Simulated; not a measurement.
BeI2: levels and charges under dearer methods

A database entry relaxed whole under r2SCAN at zero pressure (Ibam, No. 72):

```xyz
6
Lattice="-3.1449 5.8606 3.0418 3.1449 -5.8606 3.0418 3.1449 5.8606 -3.0418" Properties=species:S:1:pos:R:3 pbc="T T T"
Be    0.0000    0.0000    1.5209
Be    0.0000    0.0000    4.5628
I     1.3349    1.3365    0.0000
I     1.8100    4.5240    3.0418
I     1.3349   -1.3365    3.0418
I     1.8100    7.1971    0.0000
```

Its volume is 37.38 Å³ an atom, +9.0 % against the entry's 34.29, a cell as deposited in COD (2000).

Single points on this cell with plane-wave PAW DFT (r2SCAN 500 eV, hybrids 420 eV; fermi-dirac occupations of width 0.020 eV; no moments): r2SCAN on a 6×6×6 Γ-centred mesh; r2SCAN with spin-orbit coupling on a 4×4×4 Γ-centred mesh; HSE06 on a 4×4×4 Γ-centred mesh; PBE0 on a 4×4×4 Γ-centred mesh.

**Question.** How do gap, pressure and charges move from level to level?

**Answer.** The runs give:

```tsv
level	gap (eV), or kind	pressure (GPa)	Bader charge of Be (e)	Bader charge of I (e)
r2SCAN	4.42	0.0	+1.62	-0.81
r2SCAN with spin-orbit coupling	4.22	0.1	+1.62	-0.81
HSE06	its mesh misses the band edges	-0.2	+1.60	-0.80
PBE0	its mesh misses the band edges	-0.2	+1.60	-0.80
```

Under r2SCAN the gap is 4.42 eV, over mesh and band path. Spin-orbit coupling moves the r2SCAN gap by -0.20 eV.

Caveats: the relaxation kept the start's symmetry; hybrid pressures are good to a few tenths of a GPa; no dispersion correction, so weakly bound layers or chains stand too far apart and gaps read wide; pressure is positive in compression.

Timing: 5 timed runs behind this (inputs of 6 atoms) took 35 s to 3.4 min of wall time each (median 88 s), on 2 threads of AMD EPYC 9R45 (Zen 5). Launch command: `dft run input.yaml --threads 2 --pin off --max-ram 5632MiB --backend cpu --events-out ev --progress --plain --runs-dir out`. The hosts were shared, so the times are rough. The program was a development build.
